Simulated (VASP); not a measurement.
# FeO: Hubbard U by linear response

FeO, Fm-3m (no. 225), 16 atoms in the cell. PBE, linear-response Hubbard U; PAW potentials Fe, O (PBE set).

Shifted element: Fe; Shifted shell (l): 2; Cell repeated: 2 × 2 × 1; Shifts (eV): -0.2, 0.2; Shifts on single spins too: yes.

## Input

INCAR.step1:
```
PREC = Accurate
ENCUT = 450
EDIFF = 1E-7
NELM = 200
ALGO = Normal
ISMEAR = 0
SIGMA = 0.05
LREAL = F
LASPH = T
LMAXMIX = 4
LORBIT = 11
LWAVE = T
LCHARG = T
GGA = PE
ISPIN = 2
MAGMOM = 4 4 4 4 -4 -4 -4 -4 0 0 0 0 0 0 0 0
AMIX = 0.2
BMIX = 1E-4
AMIX_MAG = 0.8
BMIX_MAG = 1E-4
```

INCAR.step2, as INCAR.step1 but for:
```
- LWAVE = T
- LCHARG = T
+ LWAVE = F
+ LCHARG = F
+ LDAU = T
+ LDAUTYPE = 3
+ LDAUL = 2 -1 -1
+ LDAUU = -0.2 0 0
+ LDAUJ = -0.2 0 0
+ LDAUPRINT = 1
+ ISTART = 1
+ ICHARG = 11
```

INCAR.step3, as INCAR.step2 but for:
```
- ICHARG = 11
+ ICHARG = 1
```

INCAR.step4, as INCAR.step3 but for:
```
- LDAUU = -0.2 0 0
- LDAUJ = -0.2 0 0
- ICHARG = 1
+ LDAUU = 0.2 0 0
+ LDAUJ = 0.2 0 0
+ ICHARG = 11
```

INCAR.step5, as INCAR.step4 but for:
```
- ICHARG = 11
+ ICHARG = 1
```

INCAR.step6, as INCAR.step5 but for:
```
- LDAUU = 0.2 0 0
- LDAUJ = 0.2 0 0
- ICHARG = 1
+ LDAUU = -0.2 0 0
+ LDAUJ = 0 0 0
+ ICHARG = 11
```

INCAR.step7, as INCAR.step6 but for:
```
- ICHARG = 11
+ ICHARG = 1
```

INCAR.step8, as INCAR.step7 but for:
```
- LDAUU = -0.2 0 0
- ICHARG = 1
+ LDAUU = 0.2 0 0
+ ICHARG = 11
```

INCAR.step9, as INCAR.step8 but for:
```
- ICHARG = 11
+ ICHARG = 1
```

INCAR.step10, as INCAR.step9 but for:
```
- LDAUU = 0.2 0 0
- LDAUJ = 0 0 0
- ICHARG = 1
+ LDAUU = 0 0 0
+ LDAUJ = -0.2 0 0
+ ICHARG = 11
```

INCAR.step11, as INCAR.step10 but for:
```
- ICHARG = 11
+ ICHARG = 1
```

INCAR.step12, as INCAR.step11 but for:
```
- LDAUJ = -0.2 0 0
- ICHARG = 1
+ LDAUJ = 0.2 0 0
+ ICHARG = 11
```

INCAR.step13, as INCAR.step12 but for:
```
- ICHARG = 11
+ ICHARG = 1
```

KPOINTS:
```
k-points
0
Gamma
  4 4 4
```

POSCAR:
```
FeO
1.0
    0.0000000000      4.3108000000      4.3108000000
    4.3108000000      0.0000000000      4.3108000000
    2.1554000000      4.3108000000     -2.1554000000
Fe Fe O
1 7 8
Direct
    0.0000000000      0.0000000000      0.0000000000
    0.0000000000      0.5000000000      0.0000000000
    0.5000000000      0.0000000000      0.0000000000
    0.5000000000      0.5000000000      0.0000000000
    0.0000000000      0.2500000000      0.5000000000
    0.0000000000      0.7500000000      0.5000000000
    0.5000000000      0.2500000000      0.5000000000
    0.5000000000      0.7500000000      0.5000000000
    0.2500000000      0.3750000000      0.2500000000
    0.2500000000      0.8750000000      0.2500000000
    0.7500000000      0.3750000000      0.2500000000
    0.7500000000      0.8750000000      0.2500000000
    0.2500000000      0.1250000000      0.7500000000
    0.2500000000      0.6250000000      0.7500000000
    0.7500000000      0.1250000000      0.7500000000
    0.7500000000      0.6250000000      0.7500000000
```

Commands (each step's output is kept before the next begins):
```
cat potpaw_PBE.64/Fe/POTCAR potpaw_PBE.64/Fe/POTCAR potpaw_PBE.64/O/POTCAR > POTCAR
cp INCAR.step1 INCAR
mpirun -np 4 vasp_std > vasp.out
cp CHGCAR CHGCAR.0
cp WAVECAR WAVECAR.0
cp INCAR.step2 INCAR
mpirun -np 4 vasp_std > vasp.out
cp CHGCAR.0 CHGCAR
cp WAVECAR.0 WAVECAR
cp INCAR.step3 INCAR
mpirun -np 4 vasp_std > vasp.out
cp CHGCAR.0 CHGCAR
cp WAVECAR.0 WAVECAR
cp INCAR.step4 INCAR
mpirun -np 4 vasp_std > vasp.out
cp CHGCAR.0 CHGCAR
cp WAVECAR.0 WAVECAR
cp INCAR.step5 INCAR
mpirun -np 4 vasp_std > vasp.out
cp CHGCAR.0 CHGCAR
cp WAVECAR.0 WAVECAR
cp INCAR.step6 INCAR
mpirun -np 4 vasp_std > vasp.out
cp CHGCAR.0 CHGCAR
cp WAVECAR.0 WAVECAR
cp INCAR.step7 INCAR
mpirun -np 4 vasp_std > vasp.out
cp CHGCAR.0 CHGCAR
cp WAVECAR.0 WAVECAR
cp INCAR.step8 INCAR
mpirun -np 4 vasp_std > vasp.out
cp CHGCAR.0 CHGCAR
cp WAVECAR.0 WAVECAR
cp INCAR.step9 INCAR
mpirun -np 4 vasp_std > vasp.out
cp CHGCAR.0 CHGCAR
cp WAVECAR.0 WAVECAR
cp INCAR.step10 INCAR
mpirun -np 4 vasp_std > vasp.out
cp CHGCAR.0 CHGCAR
cp WAVECAR.0 WAVECAR
cp INCAR.step11 INCAR
mpirun -np 4 vasp_std > vasp.out
cp CHGCAR.0 CHGCAR
cp WAVECAR.0 WAVECAR
cp INCAR.step12 INCAR
mpirun -np 4 vasp_std > vasp.out
cp CHGCAR.0 CHGCAR
cp WAVECAR.0 WAVECAR
cp INCAR.step13 INCAR
mpirun -np 4 vasp_std > vasp.out
```

## Result

- U (eV): 5.3
- U from spin-resolved response (eV): 4.4
- J from spin-resolved response (eV): 0.3
- Bare response (electrons/eV): 1.930
- Relaxed response (electrons/eV): 0.172

Electrons in the shifted shell, density kept fixed:

| Shift (eV) | Electrons |
|---|---|
| -0.20 | 5.830 |
| 0.00 | 6.125 |
| 0.20 | 6.602 |

Electrons in the shifted shell, density relaxed:

| Shift (eV) | Electrons |
|---|---|
| -0.20 | 6.091 |
| 0.00 | 6.125 |
| 0.20 | 6.160 |

Limits: The response at fixed density isn't linear: 1.47 electrons/eV below zero shift and 2.39 above; images of the shifted atom lie 5.3 Å apart, and larger cells weren't run; the unshifted state has no gap; one step of the last printed digit moves U by about 0.1 eV.

VASP 6.6.1 took 964 s on 4 cores (Intel Xeon 6975P-C (Granite Rapids)), a shared host.
